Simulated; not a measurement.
# Calculated O-17 NMR of the central transition for CaWO₄

Cell: an entry of the Crystallography Open Database (COD).

Space group I4_1/a:1 (No. 88); a = 5.2429, c = 11.3737 Å.

| site | Wyckoff | site symmetry | x | y | z |
| --- | --- | --- | --- | --- | --- |
| Ca | 4b | -4.. | 0.5000 | 0.0000 | 0.2500 |
| W | 4a | -4.. | 0.0000 | 0.5000 | 0.2500 |
| O | 16f | 1 | 0.1507 | 0.2586 | 0.3356 |

One atom of each set is listed; the run and its k-mesh use a cell of 12 atoms with edges of 6.79, 6.79, 6.79 Å.

Method: Kohn–Sham DFT, r2SCAN, plane waves and PAW, scalar-relativistic, 500 eV cutoff, Γ-centred 7×7×7 k-points, Fermi–Dirac smearing 0.01 eV.

O-17 has I = 5/2 and Q = -25.58 mb (Pyykkö 2018); at 21.1 T its Larmor frequency is ν₀ = 121.8 MHz. Only the quadrupole interaction is simulated: positions count from each site's isotropic chemical shift, and J coupling is left out, as are shift anisotropy and dipolar coupling, which fast spinning averages.

Task: What does the O-17 spectrum (fast magic-angle spinning) show for each site?

Result: 

```json
{"site": "O", "first shell": "1 W at 1.78 Å; also 2 Ca at 2.44–2.48 Å, 1 W at 2.91 Å", "C_Q (MHz)": "-1.42", "η": "0.50", "P_Q (MHz)": "1.48", "δ_QIS (ppm)": "-0.880", "breadth (kHz)": "0.249"}
```

δ_QIS = −(ν_Q²/30ν₀²)[I(I+1) − 3/4](1 + η²/3) × 10⁶ ppm with ν_Q = 3|C_Q|/[2I(2I−1)]; it falls as 1/B₀² in ppm, and the breadth as 1/B₀ in kHz.

At O V_zz points along its bond to W (within 8°).

The largest force is 0.3 eV/Å, so the atoms aren't at the calculated equilibrium and relaxing them would move these values. Without spin–orbit coupling the gradients at and beside W can be off by some per cent, at some sites by more.

Cost: the run behind this (12 atoms in its input) took 2.8 min on one thread of Arm Neoverse N1, with a peak memory of 1.2 GiB. Launch command: `dft run input.yaml --threads 1 --pin off --max-ram 3072MiB --backend cpu --events-out ev --progress --plain --runs-dir out`. The host was shared with other jobs. The program was a development build.
